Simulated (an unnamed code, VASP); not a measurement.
## Ca: VASP beside the unnamed code

```
CELL_PARAMETERS angstrom
2.61500 0.00000 0.00000
0.00000 2.61500 0.00000
0.00000 0.00000 2.61500
ATOMIC_POSITIONS crystal
Ca 0.00000 0.00000 0.00000
```

This isn't the form of Ca at room conditions, which is fcc.

Alike in both runs: task relaxation of cell and atoms; functional PBE; k mesh 11 × 11 × 11; no spin polarisation.

|  | VASP | unnamed code |
| --- | --- | --- |
| version | VASP 6.6.1 | unnamed code |
| potentials or method | VASP PAW PBE potentials, release 64 (Ca_sv) | plane waves, PAW |
| plane-wave cutoff (eV) | 600 | 470 |
| occupations | methfessel-paxton of order 1, width 0.05 eV | cold, width 0.05 eV |
| valence electrons in the cell | 10 | 10 |

The unnamed code gave:

- relaxed volume (Å³/atom): 43.79
- relaxed cell length with the largest relative difference (Å): 3.525
- energy change over the relaxation (meV/atom): -1733

Question: Estimate VASP's values.

Answer: Relaxed volume (Å³/atom): 43.58; relaxed cell length with the largest relative difference (Å): 3.519; energy change over the relaxation (meV/atom): -1749.

Caveats: the volume moved by over 15 % (VASP); the volume moved by +144 % from the deposited cell, more than functionals usually miss. PBE usually gives volumes a little too large and moduli too small. Zero-point motion and thermal expansion aren't in these numbers.
